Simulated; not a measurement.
Zr2CN under changes of volume

One of the cells (12.590 Å³/atom); the others are scaled copies at fixed shape and fractional positions:

```
Zr N C
1.0
     1.64498    0.94973    5.37262
    -1.64498    0.94973    5.37262
     0.00000   -1.89946    5.37262
Zr N C
2 1 1
Direct
  0.25093 0.25093 0.25093
  0.74907 0.74907 0.74907
  0.50000 0.50000 0.50000
  0.00000 0.00000 0.00000
```

The cell comes from a database or a generator and needn't be the stable form of this composition.

- Program: an electronic-structure code
- Functional: PBEsol
- Potentials or basis: all-electron LAPW, scalar-relativistic
- Cutoff: 273 eV (chosen from the basis error)
- Basis error allowed: 0.001 eV/atom
- k mesh: 9 × 9 × 9
- Occupations: fermi-dirac, width 0.05 eV
- Spin: no spin polarisation

```csv
volume (Å³/atom),energy over the lowest point (meV/atom),pressure (GPa),largest force (eV/Å)
11.835,?,?,?
12.087,2.50,4.3,0.207
12.339,0.00,-1.0,0.146
12.590,5.48,-5.8,0.088
12.842,18.15,-10.2,0.034
13.094,37.28,-14.1,0.017
13.346,62.21,-17.6,0.065
```

Task: What does the run at 11.835 Å³/atom give?

Result: Energy over the lowest point 13.89 meV/atom; pressure 10.3 GPa; largest force 0.273 eV/Å.

Worked out: A Birch-Murnaghan fit of order 3 (a polynomial in V^(-2/3)) to the other rows has its minimum at 12.29 Å³/atom with B0 = V·E''(V) = 254 GPa and B' = 4.3 at fixed shape and positions, which overstates the stiffness. It gives 13.92 meV/atom at 11.835 Å³/atom, against the run's 13.89, and -dE/dV = 10.3 GPa, against 10.3.

Energies are extrapolated to zero smearing.

Run times: 7 timed runs behind this (PBEsol single point; inputs of 4 atoms) took 29 to 32 s of wall time each (median 29 s), on 2 threads of Arm Neoverse V2. Launch command: `dft run input.yaml --threads 2 --pin off --max-ram 8192MiB --backend cpu --events-out ev --progress --plain --runs-dir out`. The hosts were shared with other jobs. The program was a development build.
